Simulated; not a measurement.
The system is FeSb.

```
CELL_PARAMETERS angstrom
4.06000 0.00000 0.00000
-2.03000 3.51606 0.00000
0.00000 0.00000 5.13000
ATOMIC_POSITIONS crystal
Sb 0.66667 0.33333 0.75000
Sb 0.33333 0.66667 0.25000
Fe 0.00000 0.00000 0.50000
Fe 0.00000 0.00000 0.00000
```

Base run:

* Program: an electronic-structure code
* Functional: PBE
* Potentials or basis: built-in PAW
* Cutoff: 420 eV (not typed: the program's choice for these potentials)
* k mesh: 8 × 8 × 5
* Occupations: fermi-dirac, width 0.05 eV
* Spin: no spin polarisation

Its results: band gap on the k mesh none (metal or under the smearing width); pressure -7.7 GPa.

Question: The run is repeated on the same cell with these changes: spin from no spin polarisation to collinear spin, ferrimagnetic start. What comes out?

Answer: Band gap on the k mesh none (metal or under the smearing width); pressure -3.9 GPa; net moment 2.97 μB per cell; site moments Sb -0.07; Fe +1.61 μB.

Caveats: the starting moments weren't kept (some runs).

Time and hardware: of two timed runs behind this (PBE single point; inputs of 4 atoms), the shorter took 4.8 s of wall time and the longer 28 s, on 2 threads of AMD EPYC 7571. The hosts were shared, and the program was a development build.
